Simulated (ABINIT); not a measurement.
Mg2Ge, 3 atoms in the cell. Symmetry: Fm-3m, No. 225, cubic system. Conventional cell: a = 6.378 Å, b = 6.378 Å, c = 6.378 Å, α = 90.00°, β = 90.00°, γ = 90.00°. Ge (site symmetry m-3m) is surrounded by 8 Mg at 2.76 Å. Mg (site symmetry -43m) has 4 Ge at 2.76 Å as nearest neighbours. 

* Program: ABINIT 10.8.3 (patched build)
* Task: single point
* Functional: PBE
* Potentials or basis: JTH PAW PBE v2.0
* Cutoff: 599 eV
* k mesh: 7 × 7 × 7
* Occupations: fermi-dirac, width 0.05 eV
* Spin: no spin polarisation
* Fine-grid cutoff: 1197.3 eV
* Exchange and correlation inside the PAW spheres: full angular mesh (pawxcdev 0, this build's default; the released program takes 1)

Potentials or basis: JTH PAW PBE v2.0.

Launch:

```sh
$ abinit run.abi > log 2>&1
```

Hardware: 1 thread of Arm Neoverse V1, with other jobs on the host.

Problem. Estimate the wall time of this run.

Solution. Run time: 35 s on 1 thread of Arm Neoverse V1 (shared host), peak memory 0.15 GiB. Counts: scf iterations 12, mpi ranks 1, k points 20, bands 21, plane waves 2180.
